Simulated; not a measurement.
## TiAl: the effect of functional

TiAl:

```
Ti Al
1.0
     3.13610    0.00000    0.00000
     0.00000    3.13610    0.00000
     0.00000    0.00000    3.13610
Ti Al
1 1
Direct
  0.00000 0.00000 0.00000
  0.50000 0.50000 0.50000
```

The cell comes from a database or a generator and needn't be the stable form of this composition.

The cell isn't the ideal one: volume scaled by 0.96.

Alike in all runs:

- Program: an electronic-structure code
- Task: single point
- Potentials or basis: all-electron LAPW, scalar-relativistic
- Basis error allowed: 0.001 eV/atom
- k mesh: 8 × 8 × 8
- Occupations: fermi-dirac, width 0.05 eV
- Spin: no spin polarisation

```tsv
functional	cutoff	pressure (GPa)
LDA	212 eV (chosen from the basis error)	?
PBEsol	211 eV (chosen from the basis error)	2.4
r2SCAN	211 eV (chosen from the basis error)	4.5
```

Problem. What does the run with functional LDA give?

Solution. Pressure -1.3 GPa.

Runs at the PBE level aren't shown here.

Timing: 3 timed runs behind this (inputs of 2 atoms) took 15 to 23 s of wall time each, on one thread of Intel Xeon at 2.5 GHz (Skylake/Cascade Lake). The hosts were shared with other jobs. The program was a development build.
